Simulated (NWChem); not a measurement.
AlAs:

```xyz
2
Lattice="0.0000 2.8304 2.8304 2.8304 0.0000 2.8304 2.8304 2.8304 0.0000" Properties=species:S:1:pos:R:3 pbc="T T T"
As   -1.4152   -1.4152   -1.4152
Al    0.0000    0.0000    0.0000
```

| Quantity | Value |
| --- | --- |
| Program | NWChem 7.2.2 |
| Task | single point |
| Functional | PBE |
| Potentials or basis | NWChem's default library (pspw_default) |
| Cutoff | 544 eV |
| Density cutoff | 1088 eV |
| k mesh | 8 × 8 × 8 |
| Occupations | fermi-dirac, width 0.05 eV |
| Spin | no spin polarisation |

On this cell: pressure 1.2 GPa; largest force zero by symmetry.

The same run follows on a disturbed copy (atoms moved at random, drawn with an rms of 0.05 Å):

```xyz
2
Lattice="0.0000 2.8304 2.8304 2.8304 0.0000 2.8304 2.8304 2.8304 0.0000" Properties=species:S:1:pos:R:3 pbc="T T T"
As   -1.4450   -1.4578   -1.4177
Al   -0.0163    0.0089   -0.0415
```

Question: What changes?

Answer: The energy moves by +10.3 meV/atom; pressure 1.3 GPa; largest force 0.634 eV/Å.

Forces in eV/Å, atoms in the order of the input:
```
As   0.175  0.482 -0.373
Al  -0.175 -0.482  0.373
```

Stress tensor (GPa, compression positive):
```
 1.38  1.09 -1.41
 1.09  1.28 -0.49
-1.41 -0.49  1.32
```

Caveats: potentials of this library can shift pressures by several GPa and gaps by up to half an eV, enough to turn an indirect gap into a direct one.

Time and hardware: of two timed runs behind this (PBE single point), the shorter took 15 min of wall time and the longer 16 min, on one thread of Arm Neoverse V1. Launch command: `nwchem alas.nw > alas.out`. The hosts were shared, so the times are rough.
